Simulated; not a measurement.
# BiTe$_{3}$ at several levels of theory

One geometry, relaxed with PBE, and single points on it; plane waves with PAW potentials, scalar-relativistic unless the row names spin-orbit coupling. No spin polarisation. Meshes are on the primitive cell of 4 atoms. Gaps are the least over mesh and band path; pressure is positive in compression. Smearing is Gaussian, 0.10 eV.

```yaml
crystal:
  lattice:
    - [2.15703, 1.24536, 8.29677]
    - [-2.15703, 1.24536, 8.29677]
    - [0.00000, -2.49073, 8.29677]
  atoms:
    - { symbol: Bi, position: [0.39276, 0.39276, 0.39276] }
    - { symbol: Te, position: [0.22338, 0.22338, 0.22338] }
    - { symbol: Te, position: [0.97757, 0.97757, 0.97757] }
    - { symbol: Te, position: [0.80478, 0.80478, 0.80478] }
```

```
level cutoff (eV) k mesh gap (eV) pressure (GPa) rough cost with bands (core-min)
  PBE          420  12×12×12         0             0.0                                12
  LDA          420  12×12×12         0            -3.5                                13
```

Spin-orbit coupling is left out except in a row that names it, which matters for the bands of heavy elements.

Hardware for the timed run behind this: one thread of Intel Xeon at 2.5 GHz (Skylake/Cascade Lake). The host was shared, and the program was a development build.
